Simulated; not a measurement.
SiP$_{2}$: a prediction, then the measurements

Computed with DFT PBE, scalar-relativistic, plane waves, PAW.

Settings: cutoff 420 eV, Γ-centred mesh 8×8×8 on the computed 12-atom cell, Gaussian smearing of 0.10 eV; no spin polarisation.

Relaxed structure:

```cif
data_structure
_symmetry_space_group_name_H-M 'Pa-3'
_symmetry_Int_Tables_number 205
_cell_length_a 5.7432
_cell_length_b 5.7432
_cell_length_c 5.7432
_cell_angle_alpha 90.000
_cell_angle_beta 90.000
_cell_angle_gamma 90.000
_cell_volume 189.43
loop_
_atom_site_label
_atom_site_type_symbol
_atom_site_symmetry_multiplicity
_atom_site_Wyckoff_symbol
_atom_site_fract_x
_atom_site_fract_y
_atom_site_fract_z
_atom_site_occupancy
Si1 Si 4 a 0.00000 0.00000 0.00000 1
P1 P 8 c 0.39087 0.39087 0.39087 1
```

| Item | Value |
| --- | --- |
| Space group | Pa-3 (No. 205) |
| Volume per atom | 106.5 bohr³ |
| Formation energy from the elements' standard states (uncorrected) | -0.142 eV/atom |
| Kohn–Sham band gap | none (metal) |
| Density of states at the Fermi level | 1.6 states/eV per cell |
| Orbital (Löwdin) character within 0.5 eV of the Fermi level | P 3p 73 %, Si 3s 12 %, unprojected 7 % |

**Against measurements.**

Against the measured lattice constant a of SiP2, 5.704 Å (powder; “Linear and quadratic magnetoresistance in the semimetal SiP2”, 2020, arxiv:2002.05258), the calculated 5.743 Å is off by +0.7 %. The calculation is for 0 K without zero-point motion.

It was relaxed from a cell as deposited in COD. Löwdin shares on free-atom orbitals overweight diffuse shells.

Wall times with 12 atoms in the input, where recorded: PBE cell relaxation, 39 s; PBE single point, 44 s. They ran on one thread of Intel Xeon 6975P-C (Granite Rapids). Launch command: `dft run input.yaml --threads 1 --pin off --max-ram 2560MiB --backend cpu --events-out ev --progress --plain --runs-dir out`. Each time covers all that its run computed. The hosts were shared with other jobs. The program was a development build.
